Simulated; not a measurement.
Sensitivity of the gradients in Al₂ZnS₄ to the input

Cell: a computed structure from the Materials Project (it need not be an observed phase).

```cif
data_Al2ZnS4
_symmetry_space_group_name_H-M 'Fd-3m:1'
_symmetry_Int_Tables_number 227
_cell_length_a 10.0086
_cell_length_b 10.0086
_cell_length_c 10.0086
_cell_angle_alpha 90.000
_cell_angle_beta 90.000
_cell_angle_gamma 90.000
loop_
_atom_site_label
_atom_site_type_symbol
_atom_site_symmetry_multiplicity
_atom_site_Wyckoff_symbol
_atom_site_fract_x
_atom_site_fract_y
_atom_site_fract_z
Al Al 16 c 0.3750 0.3750 0.1250
Zn Zn 8 b 0.2500 0.2500 0.7500
S S 32 e 0.3844 0.6156 0.1156
```

One atom of each set is listed; the run and its k-mesh use a cell of 14 atoms with edges of 7.08, 7.08, 7.08 Å.

Reference run. Computed with an electronic-structure code: DFT, PBE, plane waves and PAW, scalar-relativistic, 420 eV cutoff, Γ-centred 5×5×5 k-points, Fermi–Dirac smearing 0.02 eV.

Q: The input is changed as follows: `scf.mixing.algorithm`: not typed → msr1; `scf.mixing.beta`: not typed → 0.1; `total_charge`: not typed → 1. What happens to V_zz (10²¹ V/m²) and η?

A: 

```tsv
site	V_zz reference	η reference	V_zz changed	η changed
Al	-0.20	0.00	-0.12	0.00
S	3.10	0.00	2.97	0.00
```

The largest change of V_zz is on S, from 3.10 to 2.97. In per cent, |V_zz| changes by -4 on S (all sites that start above 2). Sites without a gradient aren't listed. The changed cell holds a charge of +1 on a uniform background, so it isn't the neutral crystal. It has an odd number of electrons and no spin polarisation, so the extra carrier is shared by both spins and spread out, where a real one carries spin and can localise. The gap no longer holds the Fermi energy in the changed run, so its gradients also hang on the k-mesh and the smearing. SCF iterations: 7 and 9.

Of two timed runs behind this (inputs of 14 atoms), the shorter took 6 s of wall time and the longer 6.9 s, on one thread of AMD EPYC 9R45 (Zen 5). Launch command: `dft run input.yaml --threads 1 --pin off --max-ram 2560MiB --backend cpu --events-out ev --progress --plain --runs-dir out`. The hosts were shared, and the program was a development build.
